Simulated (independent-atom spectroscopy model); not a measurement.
# Simulated characterisation of K₂S₃

Density 2.139 g/cm³ (from a cell in the Crystallography Open Database); formula mass 174 g/mol; mass fractions K 44.8 %, S 55.2 %.

**Neutron scattering length density.** Computed from tabulated neutron scattering lengths and cross sections; absorption goes as the wavelength, and magnetic scattering is left out.

Wavelength 6 Å.

```
Scattering length density                                : 1.17 × 10⁻⁶ Å⁻²
Critical q                                               : 0.00768 Å⁻¹
Absorption coefficient                                   : 0.143 cm⁻¹
Incoherent coefficient                                   : 0.00414 cm⁻¹
N × coherent cross section (no crystal structure)        : 0.0475 cm⁻¹
1/e length, absorption and incoherent                    : 68.1 mm
X-ray scattering length density at Cu Kα (rₑNΣf₁, Henke) : 18.3 × 10⁻⁶ Å⁻²
```

**Ion backscattering.** Calculated for a thin film: kinematic factor at the mean atomic weight, Rutherford cross section in the laboratory frame with L'Ecuyer screening, area = atoms × cross section. Energy loss, isotope splitting and nuclear resonances are left out, resolution is ideal, and atoms about as light as the ion give no peak.

Conditions: 2 MeV ⁴He ions, scattering angle 170°.

```tsv
energy (keV)	assignment	relative intensity	kinematic factor	cross section (b/sr)
1215	S	100.0	0.6076	0.326
1330	K	94.9	0.6651	0.464
```
